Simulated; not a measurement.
# Calculated with an electronic-structure code: LaSi2, settings compared

Run with:

```bash
dft run input.yaml --threads 1 --pin off --max-ram 2560MiB --backend cpu --events-out ev --progress --plain --runs-dir out
```

The input file (plane waves):

```yaml
crystal:
  lattice:
    - [0.0, 4.318262, 0.0]
    - [4.318262, 0.0, 0.0]
    - [2.159131, 2.159131, -6.934839]
  atoms:
    - { symbol: Si, position: [0.416, 0.416, 0.168] }
    - { symbol: Si, position: [0.166, 0.666, 0.668] }
    - { symbol: Si, position: [0.334, 0.834, 0.332] }
    - { symbol: Si, position: [0.584, 0.584, 0.832] }
    - { symbol: La, position: [0.0, 0.0, 0.0] }
    - { symbol: La, position: [0.75, 0.25, 0.5] }
  symmetry: { tolerance: 0.0003 }
kpoints:
  mp_grid: { grid: [5, 5, 5], shift: [0, 0, 0] }
magnetization:
  spin_polarized: false
scf:
  occupations: { method: fermi_dirac, width: 0.0491 }
hamiltonian:
  pseudopotentials: { kind: paw }
  xc: pbesol
basis:
  ecutwfc: 420
output:
  forces: true
  stress: true
  eigenvalues: true
```

Origin of the cell: a database entry, scaled a little.

Output of this run (shortened):

```
Pseudopotentials: kind: paw
Pseudopotential: Si, paw, valence charge 4, recommended cutoff 420 eV (normal), Si.paw
Pseudopotential: La, paw, valence charge 11, recommended cutoff 420 eV (normal), La.paw
Functional definition: PBEsol
  exchange = pbesol_x
  correlation = pbesol_c
Crystal: 6 atoms, lattice volume = 129.317 Å³
Basis set: ecut = 420 eV, 2527 PW (Γ), exchange–correlation on 60×60×108 points (8 copies of the dense FFT grid, shifted against one another)
Bands: 25, of which v1, the nominal top of the filled ones, is band 19 counted from 1 (18 counted from 0)
Symmetry: 16 space group operations
Space group: I41/amd (ITA 141), of the structure as read, at distance tolerance 1.5e-3 Å
k-points: 18 of 125
[… 4 lines left out …]
Initial density: superposition of atomic densities (neutral atoms: chi_scale 0, normalization atom), corrected by the library's trained network
Functional: x = pbesol(κ = 0.804, μ = 0.123457), c = pbesol(β = 0.046)
SCF iter   1: F=—  HF=-14812.890203 eV  Δρ=3.17e-3  dr2=3.14e-2
SCF iter   2: F=—  HF=-14812.883510 eV  Δρ=1.81e-3  dr2=8.73e-3  defer=2
SCF iter   3: F=—  HF=-14812.881376 eV  Δρ=3.47e-4  dr2=3.15e-4  defer=2
SCF iter   4: F=—  HF=-14812.881318 eV  Δρ=1.07e-4  dr2=1.66e-5  defer=2
SCF iter   5: F=—  HF=-14812.881317 eV  Δρ=1.47e-5  dr2=3.52e-7
SCF iter   6: F=-14812.881317 eV  HF=-14812.881317 eV  Δρ=3.11e-6  dr2=1.66e-8
SCF 1 converged in 6 iterations: F = -14812.881317 eV  dr2 = 1.66e-8
SCF converged after 6 iterations
Free energy (F): -14812.881317 eV
Harris-Foulkes:  -14812.881317 eV  (|F-HF|=7.59e-9)
Internal energy: -14812.860211 eV  (E = F + TS)
E sigma→0 (E₀):  -14812.870764 eV
Entropy (-TS):   -0.021105 eV (-3.518 meV/atom)
Fermi energy:    10.905400 eV
--- Per-component energies (eV) ---
  E_band       = -10.866748
  E_kinetic    = 548.634784
  E_local      = -669.220658  (includes V_loc(G=0)·N_el)
  E_nonlocal   = 297.561433
  E_hartree    = 218.998531
  E_xc         = -498.560304
  E_vxc        = -485.949150  (∫ρ·V_xc dr)
  E_paw        = -12653.171067  (= ΣΔE_a)
  E_vpaw       = -139.892705  (= ΣTr[D̂ρ^β])
  E_aug_tail   = 0.000024  (compensation charges beyond the density's cutoff)
  E_ewald      = -2057.568217
  E_core_change = 0.465262  (= ΣΔE_core)
  E_smearing   = -0.021105  (= −TS)
  Σ components = -14812.881317   (vs F -14812.881317, Δ=0.00e0)
--- Forces (eV/Å), atoms counted from 1 ---
  atom   1  Si     0.000000     0.000000    -0.164747
  atom   2  Si     0.000000     0.000000    -0.164747
  atom   3  Si     0.000000     0.000000     0.164747
  atom   4  Si     0.000000    -0.000000     0.164747
  atom   5  La     0.000000     0.000000     0.000000
  atom   6  La     0.000000     0.000000     0.000000
  max |Σ_I F_I| component: 1.39e-17 eV/Å
--- Stress (GPa, compression-positive) ---
       -2.815597       0.000000       0.000000
        0.000000      -2.815597       0.000000
        0.000000       0.000000      -0.889786
  P = ⅓ Tr σ = -2.1737 GPa (-21.737 kbar)
```

The same input was run again with these changes:

1. `scf.algorithm` default → density_mixing; `scf.occupations.width` 0.0491 → default; `scf.occupations.method` fermi_dirac → tetrahedron
2. `kpoints.mp_grid.shift` [0, 0, 0] → [0.5, 0.5, 0.5]; `kpoints.mp_grid.grid` [5, 5, 5] → [3, 3, 3]; `hamiltonian.hubbard` default → { sites: [{ species: La, l: f, u_eff: 1.0 }], double_counting: fll }
3. `scf.occupations.method` fermi_dirac → gaussian; `scf.occupations.width` 0.0491 → 0.005; `accuracy` default → high
4. `hamiltonian.xc` pbesol → pbe96; `scf.max_iter` default → 75

```csv
run,end,SCF iterations,P (GPa),max force component (eV/Å),moment (μB),ΔE(σ→0) (meV/atom)
base,converged,6,-2.17,0.165,–,0
1,converged,6,-2.17,0.166,–,1.59
2,converged,7,-2.46,0.007,–,–
3,converged,8,-2.06,0.191,–,-0.07
4,input refused,0,–,–,–,–
```

Energies are compared only where functional, datasets, charge and starting cell are the same.

Not properties of the system: run 2 (too coarse or loose: `kpoints.mp_grid.grid` = [3, 3, 3]).

Caveats of the base run: no spin-orbit coupling, though heavy elements are present; the k mesh is coarse if the cell is a metal.

Run 1: forces and stress under tetrahedra may miss the slope of the energy.
Run 2: the k mesh keeps only part of the crystal's symmetry.

The base run ran for 6.2 s on 1 thread of AMD EPYC 7R43 64-Core Processor (Zen 3), with other jobs on the host, peak memory 0.45 GiB, from the program's own first density.
